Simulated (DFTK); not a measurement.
Crystal: ZrRu.

```xyz
2
Lattice="3.2530 0.0000 0.0000 0.0000 3.2530 0.0000 0.0000 0.0000 3.2530" Properties=species:S:1:pos:R:3 pbc="T T T"
Ru    0.0000    0.0000    0.0000
Zr    1.6265    1.6265    1.6265
```

- Program: DFTK 0.8.2
- Task: single point
- Functional: PBE
- Potentials or basis: dojo.nc.sr.pbe.v0_4_1.standard.upf (PBE)
- Cutoff: 1143 eV
- k mesh: 8 × 8 × 8
- Occupations: fermi-dirac, width 0.05 eV
- Spin: no spin polarisation

On this cell: pressure 2.7 GPa; largest force zero by symmetry; band gap on the k mesh none (metal or under the smearing width).

The same run follows on a disturbed copy (atoms moved at random, drawn with an rms of 0.05 Å):

```
CELL_PARAMETERS angstrom
3.25300 0.00000 0.00000
0.00000 3.25300 0.00000
0.00000 0.00000 3.25300
ATOMIC_POSITIONS crystal
Ru 0.99409 0.00654 0.98656
Zr 0.49729 0.50643 0.50579
```

Question: What changes?

Answer: The energy (extrapolated to zero smearing) moves by +6.6 meV/atom; pressure 2.9 GPa; largest force 0.416 eV/Å; band gap on the k mesh none (metal or under the smearing width).

Forces on the atoms (eV/Å):
```
Ru   0.068 -0.002  0.411
Zr  -0.068  0.002 -0.411
```

Of two timed runs behind this (PBE single point; inputs of 2 atoms), the shorter took 2.7 min of wall time and the longer 26 min, on one thread of Intel Xeon Platinum 8375C (Ice Lake). Launch command: `julia --threads=1 run.jl`. The hosts were shared, so the times are rough.
